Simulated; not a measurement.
**TaS₂: frozen-core PAW against all-electron methods**

```
Ta S
1.0
     3.31400    0.00000    0.00000
    -1.65700    2.87001    0.00000
     0.00000    0.00000   12.09700
Ta S
2 4
Direct
  0.00000 0.00000 0.25000
  0.00000 0.00000 0.75000
  0.33333 0.66667 0.12120
  0.66667 0.33333 0.62120
  0.33333 0.66667 0.37880
  0.66667 0.33333 0.87880
```

Atom numbers follow the list: Ta1, Ta2, S3, S4, S5, S6.

The conventional cell has a = 3.314 Å, b = 3.314 Å, c = 12.097 Å, α = 90.00°, β = 90.00°, γ = 120.00°. Ta (atom 1) has 6 S at 2.47 Å as nearest neighbours. Around S (atom 3) lie 3 Ta at 2.47 Å.

The cell is COD entry 9007815, as deposited and not checked against the literature; nothing was relaxed.

Spin–orbit coupling is left out, though it moves levels of the heavy atoms by tenths of an eV or more.

Methods: DFT, PBE, PAW with the program's default frozen-core files, scalar-relativistic; DFT, PBE, all-electron LAPW, scalar-relativistic.

For PAW: a Γ-centred 7×7×2 k mesh, Fermi–Dirac smearing of 0.01 eV, cutoff 420 eV, no spin polarisation; the mesh is coarse along some axis. LAPW targets a basis error of 0.5 meV/atom. The runs share mesh, smearing and spin set-up. Plane-wave (PAW) pressures include the program's estimate of the Pulay term.

Stress and pressure are positive in compression.

Levels count from the Fermi level.

PAW results:

| quantity | PAW |
| --- | --- |
| pressure (GPa) | 3.08 |
| stress xx (GPa) | 2.84 |
| stress zz (GPa) | 3.55 |
| force on S3, z (eV/Å) | -0.101 |
| highest filled level at M (eV) | -0.096 |
| lowest empty level at M (eV) | 3.701 |
| highest filled level at A (eV) | -1.291 |
| lowest empty level at A (eV) | 1.412 |
| highest filled level at L (eV) | -0.174 |
| lowest empty level at L (eV) | 3.727 |

Q: What does LAPW (all electrons) give for the same quantities?

A: 
| quantity | LAPW |
| --- | --- |
| pressure (GPa) | 3.13 |
| stress xx (GPa) | 2.89 |
| stress zz (GPa) | 3.59 |
| force on S3, z (eV/Å) | -0.104 |
| highest filled level at M (eV) | -0.097 |
| lowest empty level at M (eV) | 3.701 |
| highest filled level at A (eV) | -1.290 |
| lowest empty level at A (eV) | 1.408 |
| highest filled level at L (eV) | -0.175 |
| lowest empty level at L (eV) | 3.727 |

Run times: of two timed runs behind this (inputs of 6 atoms), the shorter took 24 s of wall time and the longer 42 s, on 2 threads of Intel Xeon 6975P-C (Granite Rapids). Launch command: `dft run input.yaml --threads 2 --pin off --max-ram 8192MiB --backend cpu --events-out ev --progress --plain --runs-dir out`. The hosts were shared with other jobs. The program was a development build.
